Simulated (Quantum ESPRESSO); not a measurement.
# AgI (Iodargyrite) (P6_3mc) in Quantum ESPRESSO: a series of runs, part 2 of 3

Quantum ESPRESSO 7.5.

**3. Phonons and Raman activities, LDA**

The input, pw.in:

```
&CONTROL
  calculation = 'scf'
  prefix = 'pwscf'
  outdir = './tmp'
  pseudo_dir = './pseudo'
  tprnfor = .true.
  tstress = .true.
  disk_io = 'low'
/
&SYSTEM
  ibrav = 0
  nat = 4
  ntyp = 2
  ecutwfc = 36
  ecutrho = 216
  nbnd = 26
  occupations = 'smearing'
  smearing = 'fd'
  degauss = 0.00367493
/
&ELECTRONS
  conv_thr = 8d-10
  electron_maxstep = 120
  mixing_beta = 0.5
/
ATOMIC_SPECIES
I    126.9045 I.LDA_PW-JTH.UPF
Ag   107.8682 Ag.LDA_PW-JTH.UPF
CELL_PARAMETERS angstrom
   4.5900000000    0.0000000000    0.0000000000
  -2.2950000000    3.9750566034    0.0000000000
   0.0000000000    0.0000000000    7.5200000000
ATOMIC_POSITIONS crystal
I      0.3333333333    0.6666666667    0.5000000000
I      0.6666666667    0.3333333333    0.0000000000
Ag     0.3333333333    0.6666666667    0.1300000000
Ag     0.6666666667    0.3333333333    0.6300000000
K_POINTS automatic
2 2 2 0 0 1
```

The input, relax.in:

```
&CONTROL
  calculation = 'vc-relax'
  prefix = 'pwscf'
  outdir = './tmp'
  pseudo_dir = './pseudo'
  tprnfor = .true.
  tstress = .true.
  disk_io = 'low'
  nstep = 40
  forc_conv_thr = 0.0001
  etot_conv_thr = 1d-06
/
&SYSTEM
  ibrav = 0
  nat = 4
  ntyp = 2
  ecutwfc = 36
  ecutrho = 216
  nbnd = 26
  occupations = 'smearing'
  smearing = 'fd'
  degauss = 0.00367493
/
&ELECTRONS
  conv_thr = 8d-10
  electron_maxstep = 120
  mixing_beta = 0.5
/
&IONS
  ion_dynamics = 'bfgs'
/
&CELL
  cell_dynamics = 'bfgs'
  press = 0
  press_conv_thr = 0.2
/
ATOMIC_SPECIES
I    126.9045 I.LDA_PW-JTH.UPF
Ag   107.8682 Ag.LDA_PW-JTH.UPF
CELL_PARAMETERS angstrom
   4.5900000000    0.0000000000    0.0000000000
  -2.2950000000    3.9750566034    0.0000000000
   0.0000000000    0.0000000000    7.5200000000
ATOMIC_POSITIONS crystal
I      0.3333333333    0.6666666667    0.5000000000
I      0.6666666667    0.3333333333    0.0000000000
Ag     0.3333333333    0.6666666667    0.1300000000
Ag     0.6666666667    0.3333333333    0.6300000000
K_POINTS automatic
2 2 2 0 0 1
```

The input, scf2.in:

```
&CONTROL
  calculation = 'scf'
  prefix = 'pwscf'
  outdir = './tmp'
  pseudo_dir = './pseudo'
  tprnfor = .true.
  tstress = .true.
  disk_io = 'low'
/
&SYSTEM
  ibrav = 0
  nat = 4
  ntyp = 2
  ecutwfc = 36
  ecutrho = 216
  nbnd = 26
  occupations = 'fixed'
/
&ELECTRONS
  conv_thr = 1d-13
  electron_maxstep = 120
  mixing_beta = 0.5
  startingpot = 'file'
  startingwfc = 'file'
/
ATOMIC_SPECIES
I    126.9045 I.LDA_PW-JTH.UPF
Ag   107.8682 Ag.LDA_PW-JTH.UPF
CELL_PARAMETERS angstrom
   4.6388864407    0.0000000000    0.0000000000
  -2.3194432204    4.0173935030    0.0000000000
   0.0000000000    0.0000000000    7.2167278337
ATOMIC_POSITIONS crystal
I      0.3333333333    0.6666666667    0.5033953812
I      0.6666666667    0.3333333333    0.0033953812
Ag     0.3333333333    0.6666666667    0.1266046188
Ag     0.6666666667    0.3333333333    0.6266046188
K_POINTS automatic
2 2 2 0 0 1
```

The input, ph.in:

```
raman of AgI
&INPUTPH
  prefix = 'pwscf'
  outdir = './tmp'
  tr2_ph = 1d-16
  fildyn = 'dyn'
  niter_ph = 60
  alpha_mix(1) = 0.7
  epsil = .true.
/
0.0000000000 0.0000000000 0.0000000000
```

The input, dynmat.in:

```
&INPUT
  fildyn = 'dyn'
  asr = 'crystal'
  lperm = .true.
  filout = 'dynmat.disp'
  fileig = 'dynmat.eig'
/
```

The input, dynmat_lo.in:

```
&INPUT
  fildyn = 'dyn'
  asr = 'crystal'
  filout = 'dynmat_lo.disp'
  fileig = 'dynmat_lo.eig'
  q(1) = 0
  q(2) = 0
  q(3) = 1
/
```

The input, scf_1x+.in:

```
&CONTROL
  calculation = 'scf'
  prefix = 'pwscf'
  outdir = './tmp'
  pseudo_dir = './pseudo'
  tprnfor = .true.
  disk_io = 'low'
/
&SYSTEM
  ibrav = 0
  nat = 4
  ntyp = 2
  ecutwfc = 36
  ecutrho = 216
  nbnd = 26
  occupations = 'fixed'
/
&ELECTRONS
  conv_thr = 1d-12
  electron_maxstep = 120
  mixing_beta = 0.5
/
ATOMIC_SPECIES
I    126.9045 I.LDA_PW-JTH.UPF
Ag   107.8682 Ag.LDA_PW-JTH.UPF
CELL_PARAMETERS angstrom
   4.6388864407    0.0000000000    0.0000000000
  -2.3194432204    4.0173935030    0.0000000000
   0.0000000000    0.0000000000    7.2167278337
ATOMIC_POSITIONS crystal
I      0.3365668679    0.6666666667    0.5033953812
I      0.6666666667    0.3333333333    0.0033953812
Ag     0.3333333333    0.6666666667    0.1266046188
Ag     0.6666666667    0.3333333333    0.6266046188
K_POINTS automatic
2 2 2 0 0 1
```

The input, eps_1x+.in:

```
dielectric tensor, atom 1 moved
&INPUTPH
  prefix = 'pwscf'
  outdir = './tmp'
  tr2_ph = 1d-15
  epsil = .true.
  trans = .false.
  zeu = .false.
/
0.0 0.0 0.0
```

The input, scf_1x-.in:

```
&CONTROL
  calculation = 'scf'
  prefix = 'pwscf'
  outdir = './tmp'
  pseudo_dir = './pseudo'
  tprnfor = .true.
  disk_io = 'low'
/
&SYSTEM
  ibrav = 0
  nat = 4
  ntyp = 2
  ecutwfc = 36
  ecutrho = 216
  nbnd = 26
  occupations = 'fixed'
/
&ELECTRONS
  conv_thr = 1d-12
  electron_maxstep = 120
  mixing_beta = 0.5
/
ATOMIC_SPECIES
I    126.9045 I.LDA_PW-JTH.UPF
Ag   107.8682 Ag.LDA_PW-JTH.UPF
CELL_PARAMETERS angstrom
   4.6388864407    0.0000000000    0.0000000000
  -2.3194432204    4.0173935030    0.0000000000
   0.0000000000    0.0000000000    7.2167278337
ATOMIC_POSITIONS crystal
I      0.3300997987    0.6666666667    0.5033953812
I      0.6666666667    0.3333333333    0.0033953812
Ag     0.3333333333    0.6666666667    0.1266046188
Ag     0.6666666667    0.3333333333    0.6266046188
K_POINTS automatic
2 2 2 0 0 1
```

The input, eps_1x-.in:

```
dielectric tensor, atom 1 moved
&INPUTPH
  prefix = 'pwscf'
  outdir = './tmp'
  tr2_ph = 1d-15
  epsil = .true.
  trans = .false.
  zeu = .false.
/
0.0 0.0 0.0
```

Potentials or basis: JTH 2.0 LDA.

Started as:

```sh
> OMP_NUM_THREADS=1 pw.x -in pw.in > pw.out
> OMP_NUM_THREADS=1 pw.x -in relax.in > relax.out
> OMP_NUM_THREADS=1 pw.x -in scf2.in > scf2.out
> OMP_NUM_THREADS=1 ph.x -in ph.in > ph.out
> OMP_NUM_THREADS=1 dynmat.x -in dynmat.in > dynmat.out
> OMP_NUM_THREADS=1 dynmat.x -in dynmat_lo.in > dynmat_lo.out
> OMP_NUM_THREADS=1 pw.x -in scf_1x+.in > scf_1x+.out
> OMP_NUM_THREADS=1 ph.x -in eps_1x+.in > eps_1x+.out
> OMP_NUM_THREADS=1 pw.x -in scf_1x-.in > scf_1x-.out
> OMP_NUM_THREADS=1 ph.x -in eps_1x-.in > eps_1x-.out
> OMP_NUM_THREADS=1 pw.x -in scf_1y+.in > scf_1y+.out
> OMP_NUM_THREADS=1 ph.x -in eps_1y+.in > eps_1y+.out
> OMP_NUM_THREADS=1 pw.x -in scf_1y-.in > scf_1y-.out
> OMP_NUM_THREADS=1 ph.x -in eps_1y-.in > eps_1y-.out
> OMP_NUM_THREADS=1 pw.x -in scf_1z+.in > scf_1z+.out
> OMP_NUM_THREADS=1 ph.x -in eps_1z+.in > eps_1z+.out
> OMP_NUM_THREADS=1 pw.x -in scf_1z-.in > scf_1z-.out
> OMP_NUM_THREADS=1 ph.x -in eps_1z-.in > eps_1z-.out
> OMP_NUM_THREADS=1 pw.x -in scf_2x+.in > scf_2x+.out
> OMP_NUM_THREADS=1 ph.x -in eps_2x+.in > eps_2x+.out
> OMP_NUM_THREADS=1 pw.x -in scf_2x-.in > scf_2x-.out
> OMP_NUM_THREADS=1 ph.x -in eps_2x-.in > eps_2x-.out
> OMP_NUM_THREADS=1 pw.x -in scf_2y+.in > scf_2y+.out
> OMP_NUM_THREADS=1 ph.x -in eps_2y+.in > eps_2y+.out
> OMP_NUM_THREADS=1 pw.x -in scf_2y-.in > scf_2y-.out
> OMP_NUM_THREADS=1 ph.x -in eps_2y-.in > eps_2y-.out
> OMP_NUM_THREADS=1 pw.x -in scf_2z+.in > scf_2z+.out
> OMP_NUM_THREADS=1 ph.x -in eps_2z+.in > eps_2z+.out
> OMP_NUM_THREADS=1 pw.x -in scf_2z-.in > scf_2z-.out
> OMP_NUM_THREADS=1 ph.x -in eps_2z-.in > eps_2z-.out
> OMP_NUM_THREADS=1 pw.x -in scf_3x+.in > scf_3x+.out
> OMP_NUM_THREADS=1 ph.x -in eps_3x+.in > eps_3x+.out
> OMP_NUM_THREADS=1 pw.x -in scf_3x-.in > scf_3x-.out
> OMP_NUM_THREADS=1 ph.x -in eps_3x-.in > eps_3x-.out
> OMP_NUM_THREADS=1 pw.x -in scf_3y+.in > scf_3y+.out
> OMP_NUM_THREADS=1 ph.x -in eps_3y+.in > eps_3y+.out
> OMP_NUM_THREADS=1 pw.x -in scf_3y-.in > scf_3y-.out
> OMP_NUM_THREADS=1 ph.x -in eps_3y-.in > eps_3y-.out
> OMP_NUM_THREADS=1 pw.x -in scf_3z+.in > scf_3z+.out
> OMP_NUM_THREADS=1 ph.x -in eps_3z+.in > eps_3z+.out
> OMP_NUM_THREADS=1 pw.x -in scf_3z-.in > scf_3z-.out
> OMP_NUM_THREADS=1 ph.x -in eps_3z-.in > eps_3z-.out
```

pw.out:

```text
This program is part of the open-source Quantum ESPRESSO suite
     for quantum simulation of materials; please cite
         "P. Giannozzi et al., J. Phys.:Condens. Matter 21 395502 (2009);
         "P. Giannozzi et al., J. Phys.:Condens. Matter 29 465901 (2017);
         "P. Giannozzi et al., J. Chem. Phys. 152 154105 (2020);
     in publications or presentations arising from this work. More details at

     file I.LDA_PW-JTH.UPF: wavefunction(s)  0S 0P renormalized
     file Ag.LDA_PW-JTH.UPF: wavefunction(s)  0S 5P 0P 4D 0D renormalized
     Message from routine setup:
     using ibrav=0 with symmetry is DISCOURAGED, use correct ibrav instead

     G-vector sticks info
     --------------------
     sticks:   dense  smooth     PW     G-vecs:    dense   smooth      PW
     Sum        1123     745    211                49681    27127    4163

     Using Slab Decomposition

     bravais-lattice index     =            0
     lattice parameter (alat)  =       8.6738  a.u.
     unit-cell volume          =     925.9136 (a.u.)^3
     number of atoms/cell      =            4
     number of atomic types    =            2
     number of electrons       =        36.00
     number of Kohn-Sham states=           26
     kinetic-energy cutoff     =      36.0000  Ry
     charge density cutoff     =     216.0000  Ry
     scf convergence threshold =      8.0E-10
     mixing beta               =       0.5000
     number of iterations used =            8  plain     mixing
     Exchange-correlation= SLA PW NOGX NOGC
                           (   1   4   0   0   0   0   0)

     celldm(1)=   8.673843  celldm(2)=   0.000000  celldm(3)=   0.000000
     celldm(4)=   0.000000  celldm(5)=   0.000000  celldm(6)=   0.000000

     crystal axes: (cart. coord. in units of alat)
               a(1) = (   1.000000   0.000000   0.000000 )
               a(2) = (  -0.500000   0.866025   0.000000 )
               a(3) = (   0.000000   0.000000   1.638344 )

     reciprocal axes: (cart. coord. in units 2 pi/alat)
               b(1) = (  1.000000  0.577350 -0.000000 )
               b(2) = (  0.000000  1.154701  0.000000 )
               b(3) = (  0.000000 -0.000000  0.610372 )

     PseudoPot. # 1 for I  read from file:
     I.LDA_PW-JTH.UPF
     Pseudo is Projector augmented-wave + core cor, Zval =  7.0
     Generated using ATOMPAW code
     Shape of augmentation charge: SINC**2
     Using radial grid of 1095 points,  4 beta functions with:
                l(1) =   0
                l(2) =   0
                l(3) =   1
                l(4) =   1
     Q(r) pseudized with 0 coefficients

     PseudoPot. # 2 for Ag read from file:
     Ag.LDA_PW-JTH.UPF
     Pseudo is Projector augmented-wave + core cor, Zval = 11.0
     Generated using ATOMPAW code
     Shape of augmentation charge: BESSEL
     Using radial grid of 1085 points,  6 beta functions with:
                l(1) =   0
                l(2) =   0
                l(3) =   1
                l(4) =   1
                l(5) =   2
                l(6) =   2
     Q(r) pseudized with 0 coefficients

     atomic species   valence    mass     pseudopotential
     I                 7.00   126.90450     I ( 1.00)
     Ag               11.00   107.86820     Ag( 1.00)

     12 Sym. Ops. (no inversion) found ( 6 have fractional translation)

   Cartesian axes

     site n.     atom                  positions (alat units)
         1        I      tau(   1) = (  -0.0000000   0.5773503   0.8191721  )
         2        I      tau(   2) = (   0.5000000   0.2886751   0.0000000  )
         3        Ag     tau(   3) = (  -0.0000000   0.5773503   0.2129847  )
         4        Ag     tau(   4) = (   0.5000000   0.2886751   1.0321569  )

     number of k points=     2  Fermi-Dirac smearing, width (Ry)=  0.0037
                       cart. coord. in units 2pi/alat
        k(    1) = (   0.0000000   0.0000000   0.1525931), wk =   0.5000000
        k(    2) = (   0.0000000  -0.5773503   0.1525931), wk =   1.5000000

     Dense  grid:    49681 G-vectors     FFT dimensions: (  45,  45,  72)

     Smooth grid:    27127 G-vectors     FFT dimensions: (  36,  36,  60)

     Check: negative core charge=   -0.000001

     Initial potential from superposition of free atoms

     starting charge      35.9992, renormalised to      36.0000

     negative rho (up, down):  7.674E-03 0.000E+00
     Starting wfcs are   52 randomized atomic wfcs

     Self-consistent Calculation

     iteration #  1     ecut=    36.00 Ry     beta= 0.50
     Davidson diagonalization with overlap
     ethr =  1.00E-02,  avg # of iterations =  4.5

     Threshold (ethr) on eigenvalues was too large:
     Diagonalizing with lowered threshold

     Davidson diagonalization with overlap
     ethr =  1.21E-04,  avg # of iterations =  2.0

     negative rho (up, down):  8.954E-03 0.000E+00

     total energy              =   -1425.53670905 Ry
     estimated scf accuracy    <       0.05267512 Ry

     iteration #  2     ecut=    36.00 Ry     beta= 0.50
     Davidson diagonalization with overlap
     ethr =  1.46E-04,  avg # of iterations =  2.0

     negative rho (up, down):  9.116E-03 0.000E+00

     total energy              =   -1425.55008890 Ry
     estimated scf accuracy    <       0.00833562 Ry

     iteration #  3     ecut=    36.00 Ry     beta= 0.50
     Davidson diagonalization with overlap
     ethr =  2.32E-05,  avg # of iterations =  2.0

     negative rho (up, down):  9.530E-03 0.000E+00

     total energy              =   -1425.55153604 Ry
     estimated scf accuracy    <       0.00076559 Ry

     iteration #  4     ecut=    36.00 Ry     beta= 0.50
     Davidson diagonalization with overlap
     ethr =  2.13E-06,  avg # of iterations =  2.0

     negative rho (up, down):  9.560E-03 0.000E+00

     total energy              =   -1425.55155048 Ry
     estimated scf accuracy    <       0.00004636 Ry

     iteration #  5     ecut=    36.00 Ry     beta= 0.50
     Davidson diagonalization with overlap
     ethr =  1.29E-07,  avg # of iterations =  2.0

     negative rho (up, down):  9.522E-03 0.000E+00

     total energy              =   -1425.55156361 Ry
     estimated scf accuracy    <       0.00000104 Ry

     iteration #  6     ecut=    36.00 Ry     beta= 0.50
     Davidson diagonalization with overlap
     ethr =  2.88E-09,  avg # of iterations =  4.0

     negative rho (up, down):  9.494E-03 0.000E+00

     total energy              =   -1425.55156413 Ry
     estimated scf accuracy    <       0.00000042 Ry

     iteration #  7     ecut=    36.00 Ry     beta= 0.50
     Davidson diagonalization with overlap
     ethr =  1.17E-09,  avg # of iterations =  2.0

     negative rho (up, down):  9.477E-03 0.000E+00

     total energy              =   -1425.55156421 Ry
     estimated scf accuracy    <          9.0E-09 Ry

     iteration #  8     ecut=    36.00 Ry     beta= 0.50
     Davidson diagonalization with overlap
     ethr =  2.50E-11,  avg # of iterations =  2.0

     negative rho (up, down):  9.474E-03 0.000E+00

     End of self-consistent calculation

          k = 0.0000 0.0000 0.1526 (  3369 PWs)   bands (ev):

    -8.4788  -8.2668  -0.0213  -0.0093   0.1270   0.1270   0.2383   0.2383
     1.1278   1.1278   1.1962   1.1962   1.6766   3.5443   3.6834   3.6834
     4.2200   4.2200   6.1054   6.7983   9.7432  10.0504  10.0504  10.7054
    10.7054  10.7842

          k = 0.0000-0.5774 0.1526 (  3382 PWs)   bands (ev):

    -8.2113  -8.1408  -0.0925  -0.0414   0.2778   0.3568   0.4256   0.5167
     1.2119   1.2143   1.2471   1.2839   1.4299   1.5832   2.4267   2.6866
     3.2897   3.4803   7.1932   7.7208   9.2762   9.3175  10.7543  11.0032
    11.9225  12.9576

     the Fermi energy is     5.1795 ev

!    total energy              =   -1425.55156421 Ry
     total all-electron energy =     -1425.551564 Ry
     estimated scf accuracy    <          1.8E-10 Ry
     smearing contrib. (-TS)   =      -0.00000000 Ry
     internal energy E=F+TS    =   -1425.55156421 Ry

     The total energy is F=E-TS. E is the sum of the following terms:
     one-electron contribution =     -60.82410742 Ry
     hartree contribution      =      56.66358290 Ry
     xc contribution           =     -82.53090732 Ry
     ewald contribution        =    -146.87016551 Ry
     one-center paw contrib.   =   -1191.98996685 Ry

     convergence has been achieved in   8 iterations

     negative rho (up, down):  9.474E-03 0.000E+00

     Forces acting on atoms (cartesian axes, Ry/au):

     atom    1 type  1   force =    -0.00000000   -0.00000000   -0.00608497
     atom    2 type  1   force =     0.00000000    0.00000000   -0.00608497
     atom    3 type  2   force =     0.00000000   -0.00000000    0.00608497
     atom    4 type  2   force =    -0.00000000   -0.00000000    0.00608497

     Total force =     0.012170     Total SCF correction =     0.000012

     Computing stress (Cartesian axis) and pressure

     negative rho (up, down):  9.474E-03 0.000E+00
          total   stress  (Ry/bohr**3)                   (kbar)     P=       -7.65
  -0.00000533   0.00000000   0.00000000           -0.78        0.00        0.00
   0.00000000  -0.00000533   0.00000000            0.00       -0.78        0.00
   0.00000000   0.00000000  -0.00014535            0.00        0.00      -21.38

=------------------------------------------------------------------------------=
   JOB DONE.
=------------------------------------------------------------------------------=
```

Run time: 23 min. Hardware: 1 thread of Arm Neoverse V2, shared host; peak memory 0.23 GiB.

Results:

- Free energy: -19395.6461 eV
- Relaxed volume: 33.62 Å³/atom
- Relaxed cell: a = 4.639 Å, b = 4.639 Å, c = 7.217 Å, α = 90.00°, β = 90.00°, γ = 120.00°
- Space group after relaxing (to 0.05 Å): P6_3mc (No. 186)
- Pressure after relaxing: 0.0 GPa
- Highest phonon frequency at Γ, LO-TO splitting left out: 142 cm⁻¹

Final structure:
```cif
data_structure
_symmetry_space_group_name_H-M 'P 1'
_symmetry_Int_Tables_number 1
_cell_length_a 4.6389
_cell_length_b 4.6389
_cell_length_c 7.2167
_cell_angle_alpha 90.000
_cell_angle_beta 90.000
_cell_angle_gamma 120.000
_cell_volume 134.49
loop_
_atom_site_label
_atom_site_type_symbol
_atom_site_fract_x
_atom_site_fract_y
_atom_site_fract_z
_atom_site_occupancy
I1 I 0.33333 0.66667 0.50340 1
I2 I 0.66667 0.33333 0.00340 1
Ag1 Ag 0.33333 0.66667 0.12660 1
Ag2 Ag 0.66667 0.33333 0.62660 1
```

Levels at points of the mesh, in eV from the valence-band top:
```
           k point  band 15  band 16  band 17  band 18  band 19  band 20
(0.00, 0.00, 0.25)    -0.60    -0.59     0.00     0.00     1.97     2.42
```

Phonon frequencies in cm⁻¹ (negative: imaginary):
```tsv
q point	frequencies
(0.000, 0.000, 0.000)	2 3 3 12 12 80 99 99 107 107 134 142
```

Optical modes at Γ, degenerate ones joined, polar ones without the macroscopic field:
```tsv
cm⁻¹	components	symmetry	active in
12	2	E2	Raman
80	1	B1	silent
99	2	E1	IR and Raman
107	2	E2	Raman
134	1	A1	IR and Raman
142	1	B1	silent
```

Caveat: the k mesh is coarse (spacing up to 0.79 Å⁻¹), so the values aren't converged; the cutoff is low for these files, which shifts pressure and relaxed volume. Spin-orbit coupling is left out, which matters for the levels of I.

(Continued in part 3 of 3.)
